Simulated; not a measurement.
Input

```yaml
crystal:
  lattice:
    - [0.0, 2.0431, 2.0431]
    - [2.0431, 0.0, 2.0431]
    - [2.0431, 2.0431, 0.0]
  atoms:
    - { symbol: Ag, position: [0.0, 0.0, 0.0] }
hamiltonian:
  xc: pbesol
  pseudopotentials:
    kind: paw
    paw:
      Ag: "pseudopotentials/Ag.paw"
basis:
  ecutwfc: 420
  fft_grid_basis: typed
kpoints:
  mp_grid: { grid: [13, 13, 13], shift: [0, 0, 0] }
magnetization:
  spin_polarized: false
scf:
  occupations: { method: fermi_dirac, width: 0.1 }
relax:
  max_steps: 60
  f_tol: 0.01
  cell: {}
```

Output

```
Warning: the record states the generating functional pbe (its physics header spells it `PBE`), which answers neither for hamiltonian.xc's functional nor for the pbesol family's — results may be inconsistent (PPs are generated against a specific XC)
Engine: dft, x86_64-unknown-linux-gnu
Pseudopotentials: kind: paw
Pseudopotential: Ag, paw, valence charge 19, recommended cutoff 420 eV (normal) 
Functional definition: PBEsol
  exchange = pbesol_x
  correlation = pbesol_c
Crystal: 1 atoms, lattice volume = 17.057 Å³
Basis set: ecut = 420 eV, 331 PW (Γ), exchange–correlation on 40×40×40 points (8 copies of the dense FFT grid, shifted against one another)
Bands: 14, of which v1, the nominal top of the filled ones, is band 10 counted from 1 (9 counted from 0)
Symmetry: 48 space group operations
Space group: Fm-3m (ITA 225), of the structure as read, at distance tolerance 2.6e-5 Å
k-points: 84 of 2197
Non-local potential: Ag, projectors of the file, l = 0: 3, l = 1: 2, l = 2: 2, l = 3: 1
PAW form: soft (Blöchl's): semilocal exchange-correlation on the pseudo side does not see the compensation charge
PAW frozen core: Ag, regenerated for the run's functional, and the local potential with it (the file was generated under x = pbe(κ = 0.804, μ = 0.2195149727645171), c = pbe(β = 0.06672455060314922))
PAW one-centre angular grid: Ag, 590 points (default); XC on 64 Gauss nodes
Initial density: superposition of atomic densities (neutral atoms: chi_scale 0, normalization atom), corrected by the library's trained network
Initial wavefunctions: pseudopotential atomic-orbital guess
Functional: x = pbesol(κ = 0.804, μ = 0.12345679012345678), c = pbesol(β = 0.046)
SCF iter   1: F=—  HF=-7522.253642 eV  |F-HF|=—  |Δ(HF+E_count)|=         —  Δρ=1.04e-2  dr2=1.72e-2  ethr=1.77e-3  ⟨swp⟩=4.6  Hψ=5776  notcnv=0
SCF iter   2: F=—  HF=-7522.248883 eV  |F-HF|=—  |Δ(HF+E_count)|=   4.76e-3  Δρ=2.85e-3  dr2=1.35e-3  ethr=9.05e-5  ⟨swp⟩=1.5  Hψ=1987  notcnv=0
SCF iter   3: F=—  HF=-7522.248492 eV  |F-HF|=—  |Δ(HF+E_count)|=   3.91e-4  Δρ=9.02e-4  dr2=4.44e-5  ethr=7.11e-6  ⟨swp⟩=2.3  Hψ=1574  notcnv=0
SCF iter   4: F=—  HF=-7522.248479 eV  |F-HF|=—  |Δ(HF+E_count)|=   1.30e-5  Δρ=1.22e-4  dr2=9.53e-7  ethr=2.34e-7  ⟨swp⟩=2.1  Hψ=1951  notcnv=0
iter 5 did not close the SCF: its close was put off for the readings that it lacked (scf_convergence_deferred on its scf_iter line)
SCF iter   5: F=-7522.248480 eV  HF=-7522.248480 eV  |F-HF|=8.21e-9  |Δ(HF+E_count)|=   3.44e-7  Δρ=1.11e-5  dr2=1.28e-8  ethr=5.01e-9  ⟨swp⟩=2.0  Hψ=1949  notcnv=0
SCF iter   6: F=-7522.248480 eV  HF=-7522.248480 eV  |F-HF|=4.00e-11  |Δ(HF+E_count)|=   1.63e-9  Δρ=6.18e-7  dr2=5.15e-11  ethr=6.72e-11  ⟨swp⟩=1.4  Hψ=3531  notcnv=0
SCF 1 converged in 6 iterations: F = -7522.248480 eV  dr2 = 5.15e-11
relax step   1: F+E_penalty+E_count = -7522.24847974 eV  Δ(F+E_penalty+E_count) = +0.000e0 eV  max|allowed force component| = 0.000e0 eV/Å  Δτ_max = 0.0000 Å  P = -2.763 GPa  Ω = 17.057 Å³  (6 SCF iters, dr2 threshold 1.00e-7 eV, accepted)
...
SCF iter   3: F=-7522.252338 eV  HF=-7522.252338 eV  |F-HF|=1.46e-8  |Δ(HF+E_count)|=   1.89e-7  Δρ=2.15e-5  dr2=3.80e-8  ethr=3.09e-10  ⟨swp⟩=2.6  Hψ=4360  notcnv=0
SCF 4 converged in 3 iterations: F = -7522.252338 eV  dr2 = 3.80e-8
relax step   4: F+E_penalty+E_count = -7522.25233764 eV  Δ(F+E_penalty+E_count) = -1.617e-5 eV  max|allowed force component| = 0.000e0 eV/Å  Δτ_max = 0.0000 Å  P = -0.003 GPa  Ω = 16.636 Å³  energy of the carried Pulay correction = +1.149e-4 eV  (3 SCF iters, dr2 threshold 5.88e-8 eV, accepted)
Initial wavefunctions: pseudopotential atomic-orbital guess (no wavefunctions were taken with the density)
iter 1 solved again at ethr=3.12e-8 eV; its pass at ethr=3.10e-3 eV (dr2=5.93e-6 eV) is discarded
SCF iter   1: F=—  HF=-7522.252219 eV  |F-HF|=—  |Δ(HF+E_count)|=         —  Δρ=7.08e-5  dr2=1.86e-7  ethr=3.12e-8  ⟨swp⟩=3.0  Hψ=8773  notcnv=0
SCF iter   2: F=—  HF=-7522.252215 eV  |F-HF|=—  |Δ(HF+E_count)|=   4.15e-6  Δρ=2.95e-5  dr2=4.53e-8  ethr=9.80e-10  ⟨swp⟩=2.6  Hψ=1991  notcnv=0
SCF iter   3: F=—  HF=-7522.252215 eV  |F-HF|=—  |Δ(HF+E_count)|=   2.75e-9  Δρ=1.37e-5  dr2=2.00e-8  ethr=2.38e-10  ⟨swp⟩=2.0  Hψ=1572  notcnv=0
SCF iter   4: F=—  HF=-7522.252215 eV  |F-HF|=—  |Δ(HF+E_count)|=   6.00e-9  Δρ=1.56e-6  dr2=6.32e-11  ethr=1.05e-10  ⟨swp⟩=2.6  Hψ=1899  notcnv=0
SCF iter   5: F=-7522.252215 eV  HF=-7522.252215 eV  |F-HF|=9.09e-13  |Δ(HF+E_count)|=  1.99e-10  Δρ=4.42e-8  dr2=9.61e-14  ethr=1.00e-12  ⟨swp⟩=5.0  Hψ=4251  notcnv=0
SCF 5 converged in 5 iterations: F = -7522.252215 eV  dr2 = 9.61e-14
relax step   5: F+E_penalty+E_count = -7522.25221485 eV  Δ(F+E_penalty+E_count) = +1.228e-4 eV  max|allowed force component| = 0.000e0 eV/Å  Δτ_max = 0.0000 Å  P = +0.004 GPa  Ω = 16.636 Å³  stress off target by 4.24e-3 GPa  SCF on the basis re-selected at this cell (its energy is not comparable with the rows above)  (5 SCF iters)
basis re-selected at this cell: Δ(F+E_penalty+E_count) = +1.228e-4 eV, ΔP = +0.007 GPa vs the last step (what re-selecting the basis moved, of the pressure what is left beyond the Pulay correction that the steps carried, after the strain that the cell walked since its last selection, with what the two solves' SCF thresholds leave and, on support functions, any second-order correction that the steps lacked; it is no measure of the basis error at this ecutwfc). This SCF's stress stands 4.24e-3 GPa from its target on what of the cell is left free (relax.cell.stress_tol is 5.00e-2 GPa) and its largest allowed force component is 0.00e0 eV/Å (relax.f_tol is 1.00e-2 eV/Å): within both
SCF converged after 5 iterations
Free energy (F): -7522.252215 eV
Harris-Foulkes:  -7522.252215 eV  (|F-HF|=9.09e-13)
Internal energy: -7522.242994 eV  (E = F + TS)
E sigma→0 (E₀):  -7522.247604 eV
Entropy (-TS):   -0.009221 eV (-9.221 meV/atom)
Fermi energy:    17.880861 eV
--- Per-component energies (eV) ---
  E_band       = -227.379918
  E_kinetic    = 527.447828
  E_local      = -2155.142495  (includes V_loc(G=0)·N_el)
  E_nonlocal   = 82.389854
  E_hartree    = 981.724810
  E_xc         = -183.860723
  E_vxc        = -234.608563  (∫ρ·V_xc dr)
  E_paw        = -3834.385508  (= ΣΔE_a)
  E_vpaw       = -410.916448  (= ΣTr[D̂ρ^β])
  E_aug_tail   = 0.000298  (compensation charges beyond the density's cutoff)
  E_ewald      = -2940.739796
  E_core_change = 0.322739  (= ΣΔE_core)
  E_smearing   = -0.009221  (= −TS)
  E_closure    = -0.000000  (closes the sum)
  Σ components = -7522.252215   (vs F -7522.252215, Δ=0.00e0)
--- Forces (eV/Å), atoms counted from 1 ---
  atom   1  Ag     0.00000000     0.00000000    -0.00000000
  max |Σ_I F_I| component: 2.67e-32 eV/Å
--- Stress (GPa, compression-positive) ---
        0.004241      -0.000000      -0.000000
       -0.000000       0.004241      -0.000000
       -0.000000      -0.000000       0.004241
  P = ⅓ Tr σ = 0.0042 GPa (0.042 kbar)
--- Relaxed structure (4 steps of the walk, 4 accepted, 1 SCFs on fresh bases) ---
  F+E_penalty+E_count = -7522.25221485 eV   max|allowed force component| = 0.000e0 eV/Å   (the final SCF, on the basis selected at the relaxed cell)
  cell:  # Å, volume = 16.6355 Å³
    - [4.020566994622889e-34, 2.026136438338169, 2.026136438338169]
    - [2.026136438338169, 2.1177640012560174e-34, 2.026136438338169]
    - [2.026136438338169, 2.026136438338169, 2.1336870387750286e-34]
  atoms:
    - { symbol: Ag, position: [0.0, 0.0, 0.0] }
```

Time and hardware: a run of the PBEsol relaxation behind this took 2.3 s (wall time) on 4 threads (processor not recorded). The program was a development build.
